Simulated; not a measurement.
Runs of the program on BiSe. Symmetry: Fm-3m, No. 225, cubic system. Conventional cell: a = 5.990 Å, b = 5.990 Å, c = 5.990 Å, α = 90.00°, β = 90.00°, γ = 90.00°. Bi (site symmetry m-3m) is surrounded by 6 Se at 3.00 Å. Se (site symmetry m-3m) has 6 Bi at 3.00 Å as nearest neighbours. Measurements of this composition are mostly on another form, of space group No. 164.

```csv
screening (1/Å),gap on the mesh (eV),pressure (GPa)
0.6,none,5.2
0.1,none,(b)
0.2,none,(a)
0.3,none,4.5
0.4,none,4.7
```

Alike in all rows: task single point; level HSE06 form with a typed share of exact exchange; potentials or basis built-in PAW; no spin polarisation; cell as given; k mesh 4 × 4 × 4; cutoff (eV) 420; smearing fermi-dirac 0.05 eV; the mesh is coarse, so values aren't converged.

**Question.** Estimate the missing entries.

**Answer.** (a) 4.2; (b) 4.0.

Caveats: all runs use coarse meshes; spin-orbit coupling is left out, which moves the levels of the heavy elements; the PAW data sets come from PBE, with cores solved anew for the run's functional, which leaves a small shift of forces and pressure; the thresholds are loose for stress.

A k mesh can miss the band edges, and the runs leave out spin-orbit coupling on Bi, Se.

A gap of «none» marks a metal or a gap under the smearing width.

Time and hardware: 5 timed runs behind this (inputs of 2 atoms) needed 15 s of wall time each, on 2 threads of Intel Xeon Platinum 8259CL (Skylake/Cascade Lake). Launch command: `dft run input.yaml --threads 2 --pin off --max-ram 5632MiB --backend cpu --events-out ev --progress --plain --runs-dir out`. The hosts were shared with other jobs. The program was a development build.
